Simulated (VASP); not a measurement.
A run of VASP 6.6.1 is set up as follows.

File INCAR:

```
SYSTEM = TiSi
  ALGO = Fast
  EDIFF = 1E-6
  ENCUT = 520
  GGA = PS
  ISIF = 2
  ISMEAR = -1
  LASPH = .TRUE.
  LCHARG = .FALSE.
  LDAU = .TRUE.
  LDAUJ = 0 0
  LDAUL = 2 -1
  LDAUPRINT = 1
  LDAUTYPE = 2
  LDAUU = 6 0
  LMAXMIX = 4
  LREAL = .FALSE.
  LWAVE = .FALSE.
  NELM = 100
  PREC = Accurate
  SIGMA = 0.05
```

File KPOINTS:

```
k-points
0
G
  7 10 10
  0 0 0
```

Contents of POSCAR:

```
TiSi
1.0
    3.7989490000      0.0000000000      0.0000000000
    0.0000000000      1.8066970000      2.1394810000
    0.0000000000     -1.8066970000      2.1394810000
Ti Si
1 1
Direct
    0.0000000000      0.0448360000      0.0448360000
    0.5000000000      0.5566640000      0.5566640000
```

Potentials or basis: VASP PAW PBE potentials, release 64 (Ti_sv, Si).

Launch:

```sh
$ cat potpaw_PBE.64/Ti_sv/POTCAR potpaw_PBE.64/Si/POTCAR > POTCAR
$ mpirun -np 1 vasp_std > vasp.out
```

Question: What does it give for the band gap on the k mesh?

Answer: None (metal or under the smearing width).

Question: Estimate the largest force.

Answer: 0.063 eV/Å.

Question: Predict the pressure.

Answer: 6.5 GPa.

Eigenvalues of the final occupation matrices:
```tsv
site	spin	trace	eigenvalues
site 1 d	1	0.93	0.09 0.11 0.17 0.18 0.38
site 1 d	2	0.93	0.09 0.11 0.17 0.18 0.38
```

Caveat: the PAW data sets were made with another functional, which shifts forces and pressure a little; U without spin polarisation on a metal has little footing; the U is typed as a test and isn't derived for this compound.

Time and hardware: the PBEsol+U single point behind this (2 atoms in its input) needed 87 s (wall time) on one MPI rank of Intel Xeon Platinum 8488C (Sapphire Rapids). The host was shared with other jobs.
